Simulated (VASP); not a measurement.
## HgS: single point with PBE

The system is HgS.

```
Hg S
1.0
     0.00000    2.92585    2.92585
     2.92585    0.00000    2.92585
     2.92585    2.92585    0.00000
Hg S
1 1
Cartesian
  0.0000 0.0000 0.0000
  4.3888 4.3888 4.3888
```

Measurements of this composition are mostly on another form, of space group No. 152.

```yaml
Program: VASP 6.6.1
Task: single point
Functional: PBE
Potentials_or_basis: VASP PAW PBE potentials, release 64 (Hg, S)
Cutoff: 520 eV
k_mesh: 8 × 8 × 8
Occupations: gaussian, width 0.011 eV
Spin: no spin polarisation
```

The pressure is 4.6 GPa and the band gap on the k mesh is none (metal or under the smearing width).

Levels at points of the mesh, in eV from the Fermi level:
| k point | band 6 | band 7 | band 8 | band 9 | band 10 | band 11 | band 12 | band 13 |
| --- | --- | --- | --- | --- | --- | --- | --- | --- |
| (0.00, 0.00, 0.00) | -6.20 | -0.45 | 0.00 | 0.00 | 0.00 | 6.02 | 6.02 | 6.02 |
| (0.50, 0.00, 0.00) | -5.79 | -5.53 | -0.98 | -0.98 | 1.60 | 6.76 | 6.76 | 6.95 |
| (0.50, 0.50, 0.00) | -5.77 | -4.87 | -2.34 | -2.34 | 3.22 | 3.43 | 8.56 | 10.26 |

Wall time 14 s on 1 thread of Intel(R) Xeon(R) Platinum 8488C (Sapphire Rapids), on a shared host, peak memory 0.18 GiB.

The run has no spin-orbit coupling, so splittings on Hg are missing.
